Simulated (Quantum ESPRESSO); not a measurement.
## CsH under changes of volume

One of the cells (27.837 Å³/atom); the others are scaled copies at fixed shape and fractional positions:

```
Cs H
1.0
     3.81841    0.00000    0.00000
     0.00000    3.81841    0.00000
     0.00000    0.00000    3.81841
Cs H
1 1
Direct
  0.00000 0.00000 0.00000
  0.50000 0.50000 0.50000
```

The cell comes from a database or a generator and needn't be the stable form of this composition.

```yaml
Program: Quantum ESPRESSO 7.5
Functional: PBE
Potentials_or_basis: SSSP 1.3 efficiency PBE
Cutoff: 816 eV
Density_cutoff: 6531 eV
k_mesh: 7 × 7 × 7
Occupations: fermi-dirac, width 0.05 eV
Spin: no spin polarisation
```

```tsv
volume (Å³/atom)	energy over the lowest point (meV/atom)	pressure (GPa)	gap on the mesh (eV)
26.166	8.42	1.2	3.21
26.723	4.74	0.9	3.20
27.280	?	?	?
27.837	0.64	0.3	3.08
28.393	0.00	0.1	3.02
28.950	0.18	-0.2	2.97
29.507	1.10	-0.4	2.92
```

Problem. What does the run at 27.280 Å³/atom give?

Solution. Energy over the lowest point 2.18 meV/atom; pressure 0.6 GPa; gap on the mesh 3.13 eV.

Worked out: A Birch-Murnaghan fit of order 3 (a polynomial in V^(-2/3)) to the other rows has its minimum at 28.54 Å³/atom with B0 = V·E''(V) = 11.7 GPa and B' = 4.3. It gives 2.18 meV/atom at 27.280 Å³/atom, against the run's 2.18, and -dE/dV = 0.6 GPa, against 0.6. A parabola through the other rows of the gap, of slope -2.38 eV per unit of ln V there, gives 3.13 eV, against the run's 3.13.

Energies are extrapolated to zero smearing.

Caveats: spin-orbit coupling is left out, which moves the levels of the heavy elements; an odd mesh through Γ misses points on the zone boundary, where band edges often lie.

Time and hardware: 7 timed runs behind this (PBE single point; inputs of 2 atoms) needed 11 to 13 s of wall time each (median 12 s), on one thread of AMD EPYC 9R14 (Zen 4). Launch command: `OMP_NUM_THREADS=1 pw.x -in pw.in > pw.out`. The hosts were shared with other jobs.
